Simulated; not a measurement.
Runs of the program on WS2. It takes space group R3m (No. 160, trigonal). Conventional cell: a = 3.158 Å, b = 3.158 Å, c = 18.490 Å, α = 90.00°, β = 90.00°, γ = 120.00°. W (site symmetry 3m) has 6 S at 2.39 to 2.42 Å as nearest neighbours. Around S (site symmetry 3m) lie 3 W at 2.42 Å. Around S (site symmetry 3m) lie 3 W at 2.39 Å. Measurements of this composition are mostly on another form, of space group No. 194.

```tsv
level	potentials or basis	spin	k mesh	gap on the mesh (eV)	pressure (GPa)	largest force (eV/Å)
PBEsol	all-electron LAPW, scalar-relativistic	off	8 × 8 × 8	1.13	-0.6	0.60
r2SCAN	all-electron LAPW, scalar-relativistic	off	10 × 10 × 10	(b)	2.6	0.62
PBEsol	all-electron LAPW, scalar-relativistic	off	10 × 10 × 10	1.02	-0.6	0.60
LDA	all-electron LAPW, scalar-relativistic	off	10 × 10 × 10	(a)	-3.6	0.58
PBEsol	all-electron LAPW, relativistic spinors	SOC, no magnetisation	8 × 8 × 8	1.00	-0.6	0.60
```

Alike in all rows: task band structure; cell as given; cutoff (eV) 265; smearing fermi-dirac 0.05 eV; basis error allowed 0.002 eV/atom.

Task: Fill in the values left out.

Result: (a) 0.99; (b) 1.18.

Caveats: spin-orbit coupling is left out, which moves the levels of the heavy elements (some runs).

A k mesh can miss the band edges, and rows without SOC leave out spin-orbit coupling on W.

Wall times with 3 atoms in the input: PBEsol band structure (2 runs), 35 to 54 s each; LDA band structure, 53 s; r2SCAN band structure, 58 s; PBEsol band structure with spin-orbit coupling, 3.4 min. They ran on 2 threads of Arm Neoverse V2. This isn't a like-for-like benchmark. The hosts were shared, and the program was a development build.
